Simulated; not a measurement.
# Ti2CuNi: band structure with PBEsol

Ti2CuNi:

```
Cu Ni Ti
1.0
     2.87372    0.00000    0.00000
     0.00000    4.25110    0.00000
     0.00000    0.00000    4.52262
Cu Ni Ti
1 1 2
Direct
  0.00000 0.50000 0.31010
  0.00000 0.00000 0.68951
  0.50000 0.50000 0.77934
  0.50000 0.00000 0.22105
```

The cell comes from a database or a generator and needn't be the stable form of this composition.

* Program: an electronic-structure code
* Task: band structure
* Functional: PBEsol
* Potentials or basis: all-electron LAPW, scalar-relativistic
* Cutoff: 264 eV (chosen from the basis error)
* Basis error allowed: 0.002 eV/atom
* k mesh: 9 × 6 × 6
* Occupations: fermi-dirac, width 0.05 eV
* Spin: collinear spin, ferromagnetic start
* Starting moments: [0.6, 1.0, 1.0, 1.0] μB

The pressure is -4.1 GPa, the largest force is 0.152 eV/Å and the band gap along the path is none (metal or under the smearing width). The net moment is 0.00 μB per cell. The absolute moment is 0.00 μB per cell.

Forces on the atoms (eV/Å):
```
Cu   0.000  0.000  0.133
Ni   0.000  0.000 -0.152
Ti   0.000  0.000  0.015
Ti   0.000  0.000  0.005
```

Stress tensor (GPa, compression positive):
```
-4.86  0.00  0.00
 0.00 -3.89  0.00
 0.00  0.00 -3.53
```

Levels at the corners of the path, in eV from the Fermi level:
Spin up:
| point | band 28 | band 29 | band 30 | band 31 | band 32 | band 33 |
| --- | --- | --- | --- | --- | --- | --- |
| Γ | -1.63 | -0.43 | 0.03 | 0.11 | 0.31 | 0.51 |
| X | -1.93 | -1.63 | -1.53 | -0.54 | -0.14 | 0.63 |
| S | -1.40 | -1.23 | -0.63 | -0.52 | -0.40 | 0.84 |
| Y | -1.72 | -0.70 | -0.48 | 0.32 | 0.51 | 0.64 |
| Γ | -1.63 | -0.43 | 0.03 | 0.11 | 0.31 | 0.51 |
| Z | -1.70 | -0.75 | -0.21 | -0.06 | 0.18 | 0.33 |
| U | -1.70 | -0.97 | -0.61 | -0.54 | 0.19 | 0.60 |
| R | -0.69 | 0.13 | 0.40 | 0.43 | 0.52 | 0.90 |
Spin down:
```
point  band 27  band 28  band 29  band 30  band 31  band 32  band 33  band 34
    Γ    -1.93    -1.63    -0.43     0.03     0.11     0.31     0.51     2.17
    X    -2.04    -1.93    -1.63    -1.53    -0.54    -0.14     0.63     0.79
    S    -1.81    -1.40    -1.23    -0.63    -0.52    -0.40     0.84     0.96
    Y    -1.94    -1.72    -0.70    -0.48     0.32     0.51     0.64     0.69
    Γ    -1.93    -1.63    -0.43     0.03     0.11     0.31     0.51     2.17
    Z    -2.03    -1.70    -0.75    -0.21    -0.06     0.18     0.33     1.05
    U    -1.86    -1.70    -0.97    -0.61    -0.54     0.19     0.60     1.89
    R    -1.04    -0.69     0.13     0.40     0.43     0.52     0.90     1.04
```

It took 97 s on 4 threads of Arm Neoverse V2, with other jobs on the host, peak memory 0.91 GiB.

Caveat: the starting moments weren't kept.
